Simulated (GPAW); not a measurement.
# BP (F-43m) in GPAW: further runs, part 2 of 2

GPAW 26.7.0. The steps go on from the part before.

## (3) Equation of state, mBEEF

run.py

```python
from ase.eos import EquationOfState
from ase.io import Trajectory, read
from ase.units import GPa
from gpaw import GPAW, PW

atoms = read('BP.xyz')

traj = Trajectory('eos.traj', 'w')
volumes, energies = [], []
for x in [0.94, 0.96, 0.98, 1.0, 1.02, 1.04, 1.06]:
    a = atoms.copy()
    a.set_cell(atoms.cell * x**(1 / 3), scale_atoms=True)
    calc = GPAW(mode=PW(800),
                xc='mBEEF',
                kpts={'size': (10, 10, 10), 'gamma': True},
                occupations={'name': 'fermi-dirac', 'width': 0.05},
                nbands=11,
                convergence={'density': 1e-05, 'energy': 1e-05},
                maxiter=150,
                txt=f'eos-{x:.2f}.txt')
    a.calc = calc
    energies.append(a.get_potential_energy(force_consistent=True))
    volumes.append(a.get_volume())
    p = -a.get_stress()[:3].mean() / GPa
    calc.write(f'eos-{x:.2f}.gpw')
    traj.write(a)
    print(f'{x:.2f} {volumes[-1]:10.4f} A^3 {energies[-1]:14.6f} eV {p:9.3f} GPa', flush=True)

v0, e0, B = EquationOfState(volumes, energies, eos='birchmurnaghan').fit()
print(f'V0 = {v0:.4f} A^3, E0 = {e0:.6f} eV, B0 = {B / GPa:.2f} GPa')
```

BP.xyz

```xyz
2
Lattice="0.0000000000 2.2690000000 2.2690000000 2.2690000000 0.0000000000 2.2690000000 2.2690000000 2.2690000000 0.0000000000" Properties=species:S:1:pos:R:3 pbc="T T T"
P      3.4035000000      3.4035000000      3.4035000000
B      0.0000000000      0.0000000000      0.0000000000
```

Potentials or basis: GPAW PAW data sets (gpaw-data 1.2.1), pw.

On the command line:

```
OMP_NUM_THREADS=1 python run.py
```

Results (log left out):

- Equilibrium volume: 11.59 Å³/atom (rough: see the caveat)
- Bulk modulus: 173 GPa (rough)

Energy against volume, from the lowest point:
```csv
volume (Å³/atom),energy (meV/atom)
10.981,18.30
11.214,6.51
11.448,0.54
11.682,0.00
11.915,4.32
12.149,13.17
12.383,26.11
```

Caveat: the PAW data sets were made with another functional, which shifts forces and pressure a little.

## (4) Band structure, r2SCAN

run.py

```python
from ase.dft.bandgap import bandgap
from ase.io import read, write
from ase.units import GPa
from gpaw import GPAW, PW

atoms = read('BP.xyz')

calc = GPAW(mode=PW(800),
            xc='MGGA_X_R2SCAN+MGGA_C_R2SCAN',
            kpts={'size': (10, 10, 10), 'gamma': True},
            occupations={'name': 'fermi-dirac', 'width': 0.05},
            nbands=11,
            convergence={'density': 1e-05, 'energy': 1e-05},
            maxiter=150,
            txt='gpaw.txt')
atoms.calc = calc
energy = atoms.get_potential_energy()
forces = atoms.get_forces()
stress = atoms.get_stress()
calc.write('gs.gpw')
write('result.traj', atoms)
print(f'Energy: {energy:.6f} eV')
print('Forces (eV/A):')
print(forces.round(4))
print('Stress (GPa):', (stress / GPa).round(3))
print('Fermi level:', round(calc.get_fermi_level(), 4), 'eV')
print(f'Gap: {bandgap(calc)[0]:.4f} eV, direct: {bandgap(calc, direct=True)[0]:.4f} eV')

path = atoms.cell.bandpath('GXWKGLUWLK,UX', npoints=80, eps=1e-4)
bs_calc = calc.fixed_density(kpts=path, symmetry='off', nbands=19,
                             convergence={'bands': 'CBM+6.0', 'eigenstates': 1e-6}, txt='bands.txt')
bs = bs_calc.band_structure()
bs.write('bs.json')
print(f'Gap on the path: {bandgap(bs_calc)[0]:.4f} eV')
```

BP.xyz is that of step 3.

On the command line:

```
OMP_NUM_THREADS=1 python run.py
```

Results (log left out):

* Free energy: -17.1284 eV
* Pressure: 0.1 GPa
* Band gap on the k mesh: 1.42 eV, indirect (least direct gap 3.60 eV)
* Band gap along the path: 1.42 eV, indirect (least direct gap 3.60 eV)

Levels at the corners of the path, in eV from the valence-band top:
| point | band 1 | band 2 | band 3 | band 4 | band 5 | band 6 | band 7 | band 8 |
| --- | --- | --- | --- | --- | --- | --- | --- | --- |
| Γ | -16.28 | 0.00 | 0.00 | 0.00 | 3.60 | 3.60 | 3.60 | 7.97 |
| X | -11.12 | -9.14 | -4.36 | -4.36 | 1.51 | 1.89 | 12.95 | 12.95 |
| W | -10.84 | -8.62 | -5.94 | -5.74 | 5.75 | 7.16 | 7.78 | 7.88 |
| K | -11.14 | -8.70 | -6.51 | -3.71 | 2.38 | 6.42 | 10.36 | 11.31 |
| Γ | -16.28 | 0.00 | 0.00 | 0.00 | 3.60 | 3.60 | 3.60 | 7.97 |
| L | -12.79 | -9.52 | -1.87 | -1.87 | 4.10 | 4.98 | 4.98 | 10.93 |
| U | -11.14 | -8.70 | -6.51 | -3.71 | 2.38 | 6.42 | 10.36 | 11.31 |
| W | -10.84 | -8.62 | -5.94 | -5.74 | 5.75 | 7.16 | 7.78 | 7.88 |
| L | -12.79 | -9.52 | -1.87 | -1.87 | 4.10 | 4.98 | 4.98 | 10.93 |
| K | -11.14 | -8.70 | -6.51 | -3.71 | 2.38 | 6.42 | 10.36 | 11.31 |
| U | -11.14 | -8.70 | -6.51 | -3.71 | 2.38 | 6.42 | 10.36 | 11.31 |
| X | -11.12 | -9.14 | -4.36 | -4.36 | 1.51 | 1.89 | 12.95 | 12.95 |

Caveat: the PAW data sets were made with another functional, which shifts forces and pressure a little.

## (5) Equation of state, C09-vdW

run.py

```python
from ase.eos import EquationOfState
from ase.io import Trajectory
from ase.spacegroup import crystal
from ase.units import GPa
from gpaw import GPAW, PW

# P 4c
# B 4a
atoms = crystal(['P', 'B'],
                basis=[[0.25, 0.25, 0.25],
                       [0.0, 0.0, 0.0]],
                spacegroup=216, setting=1,  # F-43m
                cellpar=[4.538, 4.538, 4.538, 90.0, 90.0, 90.0],
                primitive_cell=True)

traj = Trajectory('eos.traj', 'w')
volumes, energies = [], []
for x in [0.94, 0.96, 0.98, 1.0, 1.02, 1.04, 1.06]:
    a = atoms.copy()
    a.set_cell(atoms.cell * x**(1 / 3), scale_atoms=True)
    calc = GPAW(mode=PW(800),
                xc={'name': 'C09-vdW', 'backend': 'libvdwxc'},
                kpts={'size': (10, 10, 10), 'gamma': True},
                occupations={'name': 'fermi-dirac', 'width': 0.05},
                nbands=11,
                convergence={'density': 1e-05, 'energy': 1e-05},
                maxiter=150,
                txt=f'eos-{x:.2f}.txt')
    a.calc = calc
    energies.append(a.get_potential_energy(force_consistent=True))
    volumes.append(a.get_volume())
    calc.write(f'eos-{x:.2f}.gpw')
    traj.write(a)
    print(f'{x:.2f} {volumes[-1]:10.4f} A^3 {energies[-1]:14.6f} eV', flush=True)

v0, e0, B = EquationOfState(volumes, energies, eos='birchmurnaghan').fit()
print(f'V0 = {v0:.4f} A^3, E0 = {e0:.6f} eV, B0 = {B / GPa:.2f} GPa')
```

Potentials or basis: GPAW PAW data sets (gpaw-data 1.2.1), pw.

On the command line:

```
OMP_NUM_THREADS=1 python run.py
```

What it wrote:

```text
__  _  _
 | _ |_)|_||  |
 |__||  | ||/\| - 26.7.0

Input parameters:
  mode=PW(ecut=800.0),
  convergence={'density': 1e-05, 'energy': 1e-05},
  kpts=MonkhorstPack(size=(10, 10, 10), gamma=True),
  maxiter=150,
  nbands=11,
  occupations=Occupations(name='fermi-dirac', width=0.05),
  xc=XC(name='C09-vdW', backend='libvdwxc')

Diagonalizing LCAO Hamiltonian
Converting LCAO to pw mode

           P
       B

Atoms  # Å, Bohr magnetons
|   | symbol |        x |        y |        z |    initial magnetic moments |
|---|--------|----------|----------|----------|-----------------------------|
| 0 |      P | 1.111340 | 1.111340 | 1.111340 | ( 0.0000,  0.0000,  0.0000) |
| 1 |      B | 0.000000 | 0.000000 | 0.000000 | ( 0.0000,  0.0000,  0.0000) |

Unit cell  # Å
| periodic |        x |        y |        z |  lengths |    angles |
|----------|----------|----------|----------|----------|-----------|
[... 173 lines left out ...]
|iter:   3| |   -2.960993 | -1.44 | -0.73 |
|iter:   4| |   -2.954787 | -3.02 | -1.44 |
|iter:   5| |   -2.955189 | -4.09 | -1.95 |
|iter:   6| |   -2.955236 | -5.41 | -2.57 |
|iter:   7| |   -2.955236c| -7.39 | -3.86 |
|iter:   8| |   -2.955236c| -8.81c| -4.44 |
|iter:   9| |   -2.955236c| -9.66c| -5.70c|

Converged in 9 steps
Energy contributions relative to reference atoms: (reference = -9972.403226)

Energy contributions:
  Kinetic:          18.707304
  Coulomb:         -15.691818
  Zero:             -0.035960
  External:          0.000000
  Xc:               -5.934763
  Entropy:          -0.000000
  Spinorbit:         0.000000
  ----------------------------
  Free energy:      -2.955236
  Extrapolated:     -2.955236

dipole moment: (-10.478015, -10.478015, -10.478015)  # |e|*Ang

Fermi level: 9.518
Eigenvalues  # (at kpt = [0.000, 0.000, 0.000])
| band index |      eig [eV] | occ [0-2] |
|------------|---------------|-----------|
|          0 |        -7.025 |     2.000 |
|          1 |         8.973 |     2.000 |
|          2 |         8.973 |     2.000 |
|          3 |         8.973 |     2.000 |
|          4 |        12.478 |     0.000 |
|          5 |        12.478 |     0.000 |
|          6 |        12.478 |     0.000 |
|          7 |        17.389 |     0.000 |
|          8 |        20.863 |     0.000 |
|          9 |        21.178 |     0.000 |
|         10 |        21.178 |     0.000 |

Gap: 1.133 eV
Transition (v -> c):
  (s=0, k=0, n=3, [0.00, 0.00, 0.00]) -> (s=0, k=24, n=4, [0.40, 0.40, 0.00])
Direct/indirect transitions are different
Direct gap: 3.505 eV
Transition at: (s=0, k=0, n=3, [0.00, 0.00, 0.00])
# Writing to eos-0.94.gpw (mode='')
```

Results:

```yaml
Equilibrium_volume: 11.66 Å³/atom
Bulk_modulus: 167 GPa
Pressure_derivative_of_the_bulk_modulus: 4.0
```

Energy against volume, from the lowest point:
| volume (Å³/atom) | energy (meV/atom) |
| --- | --- |
| 10.981 | 23.04 |
| 11.214 | 9.62 |
| 11.448 | 2.12 |
| 11.682 | 0.00 |
| 11.915 | 2.73 |
| 12.149 | 9.85 |
| 12.383 | 20.92 |

Caveat: the PAW data sets were made with another functional, which shifts forces and pressure a little.

## (6) Against experiment

Step 5. A measured bulk modulus of BP is 179 GPa (300 K; “Equation of state of single-crystal cubic boron phosphide”, 2014, arxiv:1407.1677); the calculated 167 GPa misses it by -6.6 %. 3 values of this kind are on record (173 to 179 GPa); this one was drawn at random among those near their median, those with a stated uncertainty first. The fit is for a static lattice scaled at fixed shape and fixed fractional positions.
